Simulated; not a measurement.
**Magnetic order of CuF2 (P2_1/c)**

Level of theory: PBE+U, U = 6.0 eV, J = 0.9 eV (Liechtenstein form) on Cu d, fully localised double counting, scalar-relativistic datasets, 420 eV, PAW set soft_2, 7×4×4 mesh, Gaussian smearing of 0.05 eV; plane-wave PAW code unnamed.

```xyz
6
Lattice="3.3090 0.0000 0.0000 0.0000 4.5690 0.0000 -2.7705 0.0000 4.5908" Properties=species:S:1:pos:R:3 pbc="T T T"
Cu    0.0000    0.0000    0.0000
Cu   -1.3852    2.2845    2.2954
F     0.0289    1.3561    1.3548
F     1.8949    3.6406    0.9407
F     0.5097    3.2129    3.2361
F    -1.3563    0.9284    3.6502
```

The structure is that of a cell as deposited in COD, unrelaxed.

Cell and atoms stay fixed; no spin–orbit coupling. The cell holds two magnetic ions, atoms 1 and 2, and the lowest free states with their moments parallel and opposed are compared.

Q: Which order lies lower, by how much, and what else changes?

A: The opposed one, by 7.5 meV/atom (23 meV per magnetic ion). Parallel: gap 2.11 eV, moments Cu 0.79; F 0.09 μB (cell 2.00 μB), pressure 5.0 GPa. Opposed: gap 2.48 eV, moments Cu 0.77, -0.77 μB, pressure 4.7 GPa.

Both states fill the shells alike (parallel: Cu 5↑ 4↓, 9.18 e; opposed: Cu 5↑ 4↓, 9.19 e; Cu 4↑ 5↓, 9.19 e; their occupation matrices agree within 0.15, spins exchanged on the turned ion), so they differ in the order of the moments and not in the filling. A natural orbital (eigenvector of a shell's occupation matrix) is counted as filled above 0.75 (0.9 in a metal) and as partly filled from 0.35 up to that; ↑ and ↓ are the spin channels. The gap is wider by 0.37 eV with opposed moments; with parallel ones the gaps within each spin are 4.67 and 2.11 eV. With spin off the cell lies 254.4 meV/atom from the lower state (gap zero (metallic)).

In the opposed pattern, atom 1 has 0 of its 2 magnetic neighbours at 3.31 Å, 4 of 4 at 3.52 Å, 4 of 4 at 3.77 Å, 0 of 2 at 4.57 Å turned against it; the energy difference holds only the couplings to turned neighbours.

In the lower state the fixed cell carries a pressure of 4.7 GPa (the cell is smaller than this level of theory would relax to); relaxing would change energies and could change the order of close states.

Only these patterns were run; an order that needs another cell may lie lower. At this level the cell was started in 17 ways. For metallic states the mesh is coarse, so energy differences carry some meV/atom. The value of U was drawn from a range and not derived for this compound; another value can change gaps, moments and the order of states. Gaps are Kohn–Sham gaps over the k-mesh alone and may be smaller between its points.

Timing: 17 timed runs behind this (inputs of 6 atoms) took 2.8 s to 4 min of wall time each (median 9.9 s), on 4 threads of Arm Neoverse V2. Launch command: `dft run input.yaml --threads 4 --pin off --max-ram 6144MiB --backend cpu --events-out ev --progress --plain --runs-dir out`. The hosts were shared with other jobs. The program was a development build.
